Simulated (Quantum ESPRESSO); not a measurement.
# Pb (Fm-3m) in Quantum ESPRESSO: a series of runs

One crystal, Pb, is run at these levels: PBE, LDA, PBEsol, r2SCAN; tasks: band structure.

All numbers are computed with Quantum ESPRESSO 7.5; they aren't measurements. Logs are shortened: lines on timing, memory, paths and dates and some standing lists are left out, and cuts for length are marked.

## 1. The structure

It takes space group Fm-3m (No. 225, cubic). The conventional cell has a = 4.950 Å, b = 4.950 Å, c = 4.950 Å, α = 90.00°, β = 90.00°, γ = 90.00°. Pb (site symmetry m-3m) has 12 Pb at 3.50 Å as nearest neighbours.

## 2. Band structure, PBE, spin-orbit coupling, no magnetisation

The input, pw.in:

```
&CONTROL
  calculation = 'scf'
  prefix = 'pwscf'
  outdir = './tmp'
  pseudo_dir = './pseudo'
  tprnfor = .true.
  tstress = .true.
  disk_io = 'low'
/
&SYSTEM
  ibrav = 0
  A = 3.50020685
  nat = 1
  ntyp = 1
  ecutwfc = 56
  nbnd = 26
  occupations = 'smearing'
  smearing = 'fd'
  degauss = 0.00367493
  noncolin = .true.
  lspinorb = .true.
/
&ELECTRONS
  conv_thr = 2d-10
  electron_maxstep = 120
  mixing_beta = 0.5
/
ATOMIC_SPECIES
Pb   207.2000 Pb.upf
CELL_PARAMETERS alat
   0.0000000000    0.7071067814    0.7071067814
   0.7071067814    0.0000000000    0.7071067814
   0.7071067814    0.7071067814    0.0000000000
ATOMIC_POSITIONS alat
Pb     0.0000000000    0.0000000000    0.0000000000
K_POINTS automatic
9 9 9 0 0 0
```

The input, bands.in:

```
&CONTROL
  calculation = 'bands'
  prefix = 'pwscf'
  outdir = './tmp'
  pseudo_dir = './pseudo'
  disk_io = 'low'
  verbosity = 'high'
/
&SYSTEM
  ibrav = 0
  A = 3.50020685
  nat = 1
  ntyp = 1
  ecutwfc = 56
  nbnd = 26
  occupations = 'smearing'
  smearing = 'fd'
  degauss = 0.00367493
  noncolin = .true.
  lspinorb = .true.
/
&ELECTRONS
  conv_thr = 1d-08
  electron_maxstep = 120
  mixing_beta = 0.5
  diago_full_acc = .true.
/
ATOMIC_SPECIES
Pb   207.2000 Pb.upf
CELL_PARAMETERS alat
   0.0000000000    0.7071067814    0.7071067814
   0.7071067814    0.0000000000    0.7071067814
   0.7071067814    0.7071067814    0.0000000000
ATOMIC_POSITIONS alat
Pb     0.0000000000    0.0000000000    0.0000000000
K_POINTS crystal
60
 0.0000000000  0.0000000000  0.0000000000 1
 0.0625000000  0.0000000000  0.0625000000 1
 0.1250000000  0.0000000000  0.1250000000 1
 0.1875000000  0.0000000000  0.1875000000 1
 0.2500000000  0.0000000000  0.2500000000 1
 0.3125000000  0.0000000000  0.3125000000 1
 0.3750000000  0.0000000000  0.3750000000 1
 0.4375000000  0.0000000000  0.4375000000 1
 0.5000000000  0.0000000000  0.5000000000 1
 0.5000000000  0.0625000000  0.5625000000 1
 0.5000000000  0.1250000000  0.6250000000 1
 0.5000000000  0.1875000000  0.6875000000 1
 0.5000000000  0.2500000000  0.7500000000 1
 0.4375000000  0.3125000000  0.7500000000 1
 0.3750000000  0.3750000000  0.7500000000 1
 0.3375000000  0.3375000000  0.6750000000 1
 0.3000000000  0.3000000000  0.6000000000 1
 0.2625000000  0.2625000000  0.5250000000 1
 0.2250000000  0.2250000000  0.4500000000 1
 0.1875000000  0.1875000000  0.3750000000 1
 0.1500000000  0.1500000000  0.3000000000 1
 0.1125000000  0.1125000000  0.2250000000 1
 0.0750000000  0.0750000000  0.1500000000 1
 0.0375000000  0.0375000000  0.0750000000 1
 0.0000000000  0.0000000000  0.0000000000 1
 0.0625000000  0.0625000000  0.0625000000 1
 0.1250000000  0.1250000000  0.1250000000 1
 0.1875000000  0.1875000000  0.1875000000 1
 0.2500000000  0.2500000000  0.2500000000 1
 0.3125000000  0.3125000000  0.3125000000 1
 0.3750000000  0.3750000000  0.3750000000 1
 0.4375000000  0.4375000000  0.4375000000 1
 0.5000000000  0.5000000000  0.5000000000 1
 0.5250000000  0.4500000000  0.5250000000 1
 0.5500000000  0.4000000000  0.5500000000 1
 0.5750000000  0.3500000000  0.5750000000 1
 0.6000000000  0.3000000000  0.6000000000 1
 0.6250000000  0.2500000000  0.6250000000 1
 0.5833333333  0.2500000000  0.6666666667 1
 0.5416666667  0.2500000000  0.7083333333 1
 0.5000000000  0.2500000000  0.7500000000 1
 0.5000000000  0.2857142857  0.7142857143 1
 0.5000000000  0.3214285714  0.6785714286 1
 0.5000000000  0.3571428571  0.6428571429 1
 0.5000000000  0.3928571429  0.6071428571 1
 0.5000000000  0.4285714286  0.5714285714 1
 0.5000000000  0.4642857143  0.5357142857 1
 0.5000000000  0.5000000000  0.5000000000 1
 0.4821428571  0.4821428571  0.5357142857 1
 0.4642857143  0.4642857143  0.5714285714 1
 0.4464285714  0.4464285714  0.6071428571 1
 0.4285714286  0.4285714286  0.6428571429 1
 0.4107142857  0.4107142857  0.6785714286 1
 0.3928571429  0.3928571429  0.7142857143 1
 0.3750000000  0.3750000000  0.7500000000 1
 0.6250000000  0.2500000000  0.6250000000 1
 0.5937500000  0.1875000000  0.5937500000 1
 0.5625000000  0.1250000000  0.5625000000 1
 0.5312500000  0.0625000000  0.5312500000 1
 0.5000000000  0.0000000000  0.5000000000 1
```

Potentials or basis: PseudoDojo 0.4 FR PBE standard.

On the command line:

```
$ OMP_NUM_THREADS=1 pw.x -in pw.in > pw.out
$ OMP_NUM_THREADS=1 pw.x -in bands.in > bands.out
```

pw.out:

```text
This program is part of the open-source Quantum ESPRESSO suite
     for quantum simulation of materials; please cite
[... 9 lines left out ...]
     --------------------
     sticks:   dense  smooth     PW     G-vecs:    dense   smooth      PW
     Sum         673     673    211                11575    11575    1989

     Using Slab Decomposition

     bravais-lattice index     =            0
     lattice parameter (alat)  =       6.6144  a.u.
     unit-cell volume          =     204.6269 (a.u.)^3
     number of atoms/cell      =            1
     number of atomic types    =            1
     number of electrons       =        14.00
     number of Kohn-Sham states=           26
     kinetic-energy cutoff     =      56.0000  Ry
     charge density cutoff     =     224.0000  Ry
     scf convergence threshold =      2.0E-10
     mixing beta               =       0.5000
     number of iterations used =            8  plain     mixing
     Exchange-correlation= PBE
                           (   1   4   3   4   0   0   0)
     Non magnetic calculation with spin-orbit

     celldm(1)=   6.614432  celldm(2)=   0.000000  celldm(3)=   0.000000
     celldm(4)=   0.000000  celldm(5)=   0.000000  celldm(6)=   0.000000

     crystal axes: (cart. coord. in units of alat)
               a(1) = (   0.000000   0.707107   0.707107 )
               a(2) = (   0.707107   0.000000   0.707107 )
               a(3) = (   0.707107   0.707107   0.000000 )

     reciprocal axes: (cart. coord. in units 2 pi/alat)
               b(1) = ( -0.707107  0.707107  0.707107 )
               b(2) = (  0.707107 -0.707107  0.707107 )
               b(3) = (  0.707107  0.707107 -0.707107 )

     PseudoPot. # 1 for Pb read from file:
     Pb.upf
     Pseudo is Norm-conserving + core correction, Zval = 14.0
     Generated using ONCVPSP code by D. R. Hamann
     Using radial grid of 1782 points, 10 beta functions with:
                l(1) =   0
                l(2) =   0
                l(3) =   1
                l(4) =   1
                l(5) =   1
                l(6) =   1
                l(7) =   2
                l(8) =   2
                l(9) =   2
               l(10) =   2

     atomic species   valence    mass     pseudopotential
     Pb               14.00   207.20000     Pb( 1.00)

     48 Sym. Ops., with inversion, found

   Cartesian axes

     site n.     atom                  positions (alat units)
         1        Pb     tau(   1) = (   0.0000000   0.0000000   0.0000000  )

     number of k points=    35  Fermi-Dirac smearing, width (Ry)=  0.0037
                       cart. coord. in units 2pi/alat
        k(    1) = (   0.0000000   0.0000000   0.0000000), wk =   0.0013717
        k(    2) = (   0.0785674   0.0785674  -0.0785674), wk =   0.0109739
        k(    3) = (   0.1571348   0.1571348  -0.1571348), wk =   0.0109739
        k(    4) = (   0.2357023   0.2357023  -0.2357023), wk =   0.0109739
        k(    5) = (   0.3142697   0.3142697  -0.3142697), wk =   0.0109739
        k(    6) = (   0.1571348  -0.0000000   0.0000000), wk =   0.0082305
[... 27 lines left out ...]
        k(   34) = (  -0.0000000  -0.4714045   0.6285394), wk =   0.0329218
        k(   35) = (  -0.0785674  -0.3928371   0.7071068), wk =   0.0329218

     Dense  grid:    11575 G-vectors     FFT dimensions: (  32,  32,  32)

     Initial potential from superposition of free atoms

     starting charge      13.9974, renormalised to      14.0000
     Starting wfcs are   18 randomized atomic wfcs +    8 random wfcs

     Self-consistent Calculation

     iteration #  1     ecut=    56.00 Ry     beta= 0.50
     Davidson diagonalization with overlap
     ethr =  1.00E-02,  avg # of iterations =  4.9

     Threshold (ethr) on eigenvalues was too large:
     Diagonalizing with lowered threshold

     Davidson diagonalization with overlap
     c_bands:  1 eigenvalues not converged
     ethr =  1.17E-05,  avg # of iterations =  9.6

     total energy              =    -140.47611954 Ry
     estimated scf accuracy    <       0.00170903 Ry

     iteration #  2     ecut=    56.00 Ry     beta= 0.50
     Davidson diagonalization with overlap
     ethr =  1.22E-05,  avg # of iterations =  2.5

     total energy              =    -140.47637760 Ry
     estimated scf accuracy    <       0.00008546 Ry

     iteration #  3     ecut=    56.00 Ry     beta= 0.50
     Davidson diagonalization with overlap
     ethr =  6.10E-07,  avg # of iterations =  2.5

     total energy              =    -140.47639071 Ry
     estimated scf accuracy    <       0.00001198 Ry

     iteration #  4     ecut=    56.00 Ry     beta= 0.50
     Davidson diagonalization with overlap
     ethr =  8.56E-08,  avg # of iterations =  1.0

     total energy              =    -140.47639124 Ry
     estimated scf accuracy    <       0.00000009 Ry

     iteration #  5     ecut=    56.00 Ry     beta= 0.50
     Davidson diagonalization with overlap
     ethr =  6.68E-10,  avg # of iterations =  3.3

     total energy              =    -140.47639128 Ry
     estimated scf accuracy    <          9.0E-09 Ry

     iteration #  6     ecut=    56.00 Ry     beta= 0.50
     Davidson diagonalization with overlap
     ethr =  6.44E-11,  avg # of iterations =  2.0

     total energy              =    -140.47639128 Ry
     estimated scf accuracy    <          2.2E-09 Ry

     iteration #  7     ecut=    56.00 Ry     beta= 0.50
     Davidson diagonalization with overlap
     ethr =  1.58E-11,  avg # of iterations =  1.0

     End of self-consistent calculation

          k = 0.0000 0.0000 0.0000 (  1459 PWs)   bands (ev):

    -7.0130  -7.0130  -7.0130  -7.0130  -4.5193  -4.5193  -4.4212  -4.4212
    -4.4212  -4.4212  -0.2795  -0.2795  16.4400  16.4400  19.7793  19.7793
    19.7793  19.7793  21.5309  21.5309  22.8290  22.8290  23.8383  23.8383
    23.8383  23.8383

          k = 0.0786 0.0786-0.0786 (  1435 PWs)   bands (ev):

    -7.0110  -7.0110  -7.0032  -7.0032  -4.5061  -4.5061  -4.4300  -4.4300
    -4.4051  -4.4051  -0.0426  -0.0426  15.4755  15.4755  18.1197  18.1197
    19.4390  19.4390  21.0487  21.0487  23.8336  23.8337  24.4266  24.4266
    24.4776  24.4776

          k = 0.1571 0.1571-0.1571 (  1429 PWs)   bands (ev):

    -7.0066  -7.0066  -6.9797  -6.9797  -4.4804  -4.4804  -4.4467  -4.4467
    -4.3628  -4.3628   0.6675   0.6675  12.6918  12.6918  16.9593  16.9593
    18.7884  18.7884  20.6325  20.6325  23.5188  23.5188  24.1532  24.1532
    24.2011  24.2011

          k = 0.2357 0.2357-0.2357 (  1441 PWs)   bands (ev):

    -7.0028  -7.0028  -6.9554  -6.9554  -4.4929  -4.4929  -4.4261  -4.4261
    -4.3121  -4.3121   1.8106   1.8106   9.7331   9.7331  16.3112  16.3112
    18.2176  18.2176  20.5154  20.5154  22.1970  22.1970  23.1151  23.1151
    23.3388  23.3388

          k = 0.3143 0.3143-0.3143 (  1452 PWs)   bands (ev):

    -7.0010  -7.0010  -6.9410  -6.9410  -4.5114  -4.5114  -4.4031  -4.4031
    -4.2774  -4.2774   3.0895   3.0895   7.4926   7.4926  15.9632  15.9632
    17.8938  17.8938  20.7170  20.7170  21.2640  21.2640  22.5739  22.5739
    22.9022  22.9022
[... 120 lines left out ...]
          k =-0.0000-0.4714 0.4714 (  1464 PWs)   bands (ev):

    -6.9755  -6.9755  -6.9362  -6.9362  -4.4633  -4.4633  -4.3851  -4.3851
    -4.3013  -4.3013   4.3237   4.3237   9.1121   9.1121  10.1411  10.1411
    15.0638  15.0638  18.4161  18.4161  25.3099  25.3099  26.7222  26.7224
    27.2707  27.2707

          k = 0.6285-0.0000 0.0000 (  1452 PWs)   bands (ev):

    -6.9885  -6.9885  -6.9373  -6.9373  -4.4908  -4.4908  -4.4247  -4.4247
    -4.1923  -4.1923   4.3257   4.3257   8.5173   8.5173  12.9232  12.9232
    14.1956  14.1956  16.9498  16.9498  18.1751  18.1751  30.6367  30.6367
    30.8541  30.8542

          k = 0.0000-0.6285 0.6285 (  1444 PWs)   bands (ev):

    -6.9837  -6.9837  -6.9361  -6.9361  -4.4840  -4.4840  -4.4221  -4.4221
    -4.2004  -4.2004   4.7989   4.7989   8.1453   8.1453  12.0530  12.0530
    13.8146  13.8146  17.3874  17.3874  19.3007  19.3007  29.9222  29.9223
    30.2312  30.2312

          k = 0.3143 0.1571 0.0000 (  1438 PWs)   bands (ev):

    -6.9977  -6.9977  -6.9679  -6.9679  -4.4771  -4.4771  -4.4296  -4.4296
    -4.3429  -4.3429   1.2897   1.2897  12.3476  12.3476  14.4832  14.4832
    17.1461  17.1461  20.7616  20.7616  21.1583  21.1583  24.4299  24.4299
    26.2753  26.2753

          k = 0.3928 0.2357-0.0786 (  1450 PWs)   bands (ev):

    -6.9901  -6.9901  -6.9506  -6.9506  -4.4769  -4.4769  -4.4102  -4.4102
    -4.3157  -4.3157   2.3962   2.3962  10.1320  10.1320  13.4098  13.4098
    16.0953  16.0953  20.3571  20.3571  22.5448  22.5448  23.8491  23.8491
    26.1964  26.1964

          k =-0.2357-0.3928 0.5500 (  1449 PWs)   bands (ev):

    -6.9857  -6.9857  -6.9391  -6.9391  -4.4841  -4.4841  -4.3851  -4.3851
    -4.3037  -4.3037   3.5852   3.5852   8.1517   8.1517  13.1386  13.1386
    15.3489  15.3489  20.1500  20.1500  22.4172  22.4172  25.8874  25.8874
    26.4411  26.4411

          k = 0.4714 0.1571 0.0000 (  1442 PWs)   bands (ev):

    -6.9869  -6.9869  -6.9480  -6.9480  -4.4832  -4.4832  -4.4142  -4.4142
    -4.2772  -4.2772   2.7759   2.7759  10.5319  10.5319  12.9820  12.9820
    14.4668  14.4668  19.3491  19.3491  20.2753  20.2753  25.7589  25.7589
    29.5856  29.5856

          k =-0.1571-0.4714 0.6285 (  1452 PWs)   bands (ev):

    -6.9776  -6.9776  -6.9405  -6.9405  -4.4785  -4.4785  -4.3938  -4.3938
    -4.2780  -4.2780   3.9045   3.9045   9.1302   9.1302  11.7739  11.7739
    13.7108  13.7108  19.6607  19.6607  22.4150  22.4150  24.6945  24.6945
    28.9848  28.9850

          k =-0.0786-0.3928 0.5500 (  1450 PWs)   bands (ev):

    -6.9738  -6.9738  -6.9379  -6.9379  -4.4732  -4.4732  -4.3709  -4.3709
    -4.3057  -4.3057   4.3389   4.3389   8.6823   8.6823  11.0155  11.0155
    13.9251  13.9251  20.0402  20.0402  23.8079  23.8079  25.5812  25.5812
    26.2805  26.2805

          k = 0.0000-0.3143 0.4714 (  1465 PWs)   bands (ev):

    -6.9790  -6.9790  -6.9418  -6.9418  -4.4708  -4.4708  -4.3792  -4.3792
    -4.3200  -4.3200   3.4862   3.4862   9.5941   9.5941  11.3070  11.3070
    14.8293  14.8293  20.6239  20.6239  23.3357  23.3357  23.8303  23.8303
    28.0582  28.0583

          k =-0.0786-0.5500 0.7071 (  1454 PWs)   bands (ev):

    -6.9801  -6.9801  -6.9381  -6.9381  -4.4817  -4.4817  -4.4149  -4.4149
    -4.2241  -4.2241   4.4451   4.4451   8.7333   8.7333  12.0486  12.0486
    13.0476  13.0476  18.7167  18.7167  19.8238  19.8238  27.5725  27.5725
    29.7537  29.7538

          k =-0.0000-0.4714 0.6285 (  1451 PWs)   bands (ev):

    -6.9716  -6.9716  -6.9382  -6.9382  -4.4746  -4.4746  -4.3959  -4.3959
    -4.2576  -4.2576   4.8048   4.8048   8.8114   8.8114  10.6573  10.6573
    13.0058  13.0058  19.4275  19.4275  22.2247  22.2247  26.4694  26.4694
    27.0020  27.0020

          k =-0.0786-0.3928 0.7071 (  1452 PWs)   bands (ev):

    -6.9663  -6.9663  -6.9411  -6.9411  -4.4772  -4.4772  -4.3704  -4.3704
    -4.2894  -4.2894   4.6815   4.6815   9.1951   9.1951  10.6516  10.6516
    12.3143  12.3143  21.6159  21.6159  22.9943  22.9943  23.9392  23.9392
    25.9921  25.9921

     the Fermi energy is    11.2480 ev

!    total energy              =    -140.47639128 Ry
     estimated scf accuracy    <          1.2E-10 Ry
     smearing contrib. (-TS)   =      -0.00016948 Ry
     internal energy E=F+TS    =    -140.47622180 Ry

     The total energy is F=E-TS. E is the sum of the following terms:
     one-electron contribution =     -29.83244858 Ry
     hartree contribution      =      25.18794480 Ry
     xc contribution           =     -39.76459790 Ry
     ewald contribution        =     -96.06712013 Ry

     convergence has been achieved in   7 iterations

     Forces acting on atoms (cartesian axes, Ry/au):

     atom    1 type  1   force =     0.00000000    0.00000000    0.00000000

     Total force =     0.000000     Total SCF correction =     0.000000

     Computing stress (Cartesian axis) and pressure

          total   stress  (Ry/bohr**3)                   (kbar)     P=       23.29
   0.00015831  -0.00000000  -0.00000000           23.29       -0.00       -0.00
  -0.00000000   0.00015831  -0.00000000           -0.00       23.29       -0.00
  -0.00000000  -0.00000000   0.00015831           -0.00       -0.00       23.29

=------------------------------------------------------------------------------=
   JOB DONE.
=------------------------------------------------------------------------------=
```

Wall time 65 s (1 thread of Arm Neoverse V1, shared host); peak memory 0.1 GiB.

What came out:

```
Free energy            : -1911.2787 eV
Pressure               : 2.3 GPa
Band gap on the k mesh : none (metal or under the smearing width)
```

Levels at the corners of the path, in eV from the Fermi level:
```tsv
point	band 10	band 11	band 12	band 13	band 14	band 15	band 16	band 17	band 18	band 19
Γ	-15.67	-11.53	-11.53	5.19	5.19	8.53	8.53	8.53	8.53	10.28
X	-15.43	-6.47	-6.47	-3.29	-3.29	1.57	1.57	2.85	2.85	5.60
W	-15.54	-6.36	-6.36	-1.97	-1.97	-0.76	-0.76	0.56	0.56	10.86
K	-15.51	-6.55	-6.55	-2.44	-2.44	-0.96	-0.96	3.16	3.16	6.71
Γ	-15.67	-11.53	-11.53	5.19	5.19	8.53	8.53	8.53	8.53	10.28
L	-15.52	-7.88	-7.88	-4.16	-4.16	4.67	4.67	6.60	6.60	9.69
U	-15.51	-6.55	-6.55	-2.44	-2.44	-0.96	-0.96	3.16	3.16	6.71
W	-15.54	-6.36	-6.36	-1.97	-1.97	-0.76	-0.76	0.56	0.56	10.86
L	-15.52	-7.88	-7.88	-4.16	-4.16	4.67	4.67	6.60	6.60	9.69
K	-15.51	-6.55	-6.55	-2.44	-2.44	-0.96	-0.96	3.16	3.16	6.71
U	-15.51	-6.55	-6.55	-2.44	-2.44	-0.96	-0.96	3.16	3.16	6.71
X	-15.43	-6.47	-6.47	-3.29	-3.29	1.57	1.57	2.85	2.85	5.60
```

(Part 1 of 3 ends here.)
